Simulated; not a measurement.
NF3 on a (100) slab of Si3N4 (P6_3/m (No. 176)), 10 planes, outer planes Si (top) and Si (bottom), its top face closed with OH (H on the anions), its bottom face closed with OH (H on the anions), 1 a cell of 44.4 Å², relaxed and still whole (its atoms last):

```
CELL_PARAMETERS angstrom
5.82274 0.00000 0.00000
0.00000 7.61868 0.00000
0.00000 0.00000 30.14440
ATOMIC_POSITIONS crystal
Si 0.12554 0.47095 0.34223
Si 0.62554 0.47095 0.34223
N 0.37555 0.00000 0.35818
N 0.87555 0.00000 0.35818
N 0.37554 0.36491 0.35893
N 0.87554 0.36491 0.35893
N 0.12554 0.67991 0.36547
N 0.62554 0.67991 0.36547
Si 0.37554 0.79014 0.38033
Si 0.87554 0.79014 0.38033
Si 0.37554 0.18080 0.39304
Si 0.87554 0.18080 0.39304
N 0.12554 0.18500 0.42460
N 0.62554 0.18500 0.42460
N 0.36947 0.80973 0.43784
N 0.86961 0.80972 0.43784
Si 0.12033 0.81617 0.46951
Si 0.62034 0.81620 0.46947
Si 0.12413 0.20923 0.48217
Si 0.62413 0.20927 0.48217
N 0.37402 0.31868 0.49797
N 0.87413 0.31869 0.49790
N 0.12070 0.63353 0.50443
N 0.62073 0.63346 0.50426
N 0.12507 0.99903 0.50307
N 0.62505 0.99903 0.50305
Si 0.37134 0.52880 0.52019
Si 0.87115 0.52865 0.52021
O 0.11161 0.48306 0.28724
O 0.61161 0.48309 0.28724
H 0.26182 0.49425 0.27305
H 0.76184 0.49425 0.27305
H 0.48207 0.01490 0.33164
H 0.98204 0.01490 0.33164
H 0.04776 0.98275 0.53304
H 0.54795 0.98269 0.53304
O 0.38559 0.51769 0.57530
O 0.88188 0.51678 0.57532
H 0.23639 0.50844 0.58989
H 0.72987 0.50989 0.58904
F 0.14629 0.50615 0.67317
N 0.96151 0.39087 0.67932
F 0.98026 0.35197 0.72448
F 0.77408 0.50589 0.67886
```

Computed with DFT PBE+D3(BJ), scalar-relativistic, plane waves, PAW. Settings: cutoff 420 eV, Γ-centred mesh 3×2×1 on the computed 44-atom cell, Gaussian smearing of 0.05 eV; no spin polarisation. The cell repeats along c with a dipole correction in the vacuum.

It binds with 0.09 eV a molecule against the clean slab and the free molecule (no zero-point or thermal terms); its shortest contact is F–H 2.56 Å. Take first-order desorption with no barrier to adsorption, no reaction on the face and an assumed prefactor of 10^13 s⁻¹.

Question: How long does a molecule stay at 473 K?

Answer: τ = ν⁻¹·exp(E/k_BT) with k_BT = 0.0408 eV: E/k_BT = 2.2, so τ ≈ 9×10^-13 s. At about one hit a site a second (10⁻⁶ mbar) the coverage is near τ × 1 s⁻¹, so a layer needs more than atmospheric pressure.

Question: Where does its peak lie in a desorption experiment heated at 5 K/s?

Answer: The peak obeys E/(k_B·T_p²) = (ν/β)·exp(−E/k_BT_p). Solving gives T_p ≈ 37 K (E/k_BT_p = 28.6). An error of 0.1 eV in E moves it by about 41 K, and larger molecules have larger prefactors, which lowers it.

Question: Is this physisorption or chemisorption?

Answer: The tightest contact, N–O 3.31 Å, is 2.42 times the sum of covalent radii, and deformation and lateral interaction add up to -0.01 eV; under 0.01 e cross the plane between them. This is physisorption.

Wall-clock times, where recorded: PBE+D3(BJ) cell relaxation (14 atoms), 19 s; PBE+D3(BJ) single point (3 runs, 4 to 44 atoms), 3.7 to 27 s each; PBE+D3(BJ) relaxation (4 runs, 4 to 44 atoms), 12 s to 13 min each. They ran on 4 threads of Intel Xeon 6975P-C (Granite Rapids) or Intel Xeon Platinum 8259CL (Skylake/Cascade Lake). Launch command of the longest: `dft run input.yaml --threads 4 --pin off --max-ram 10240MiB --backend cpu --events-out ev --progress --plain --runs-dir out`. This isn't a like-for-like benchmark. The hosts were shared, and the program was a development build.
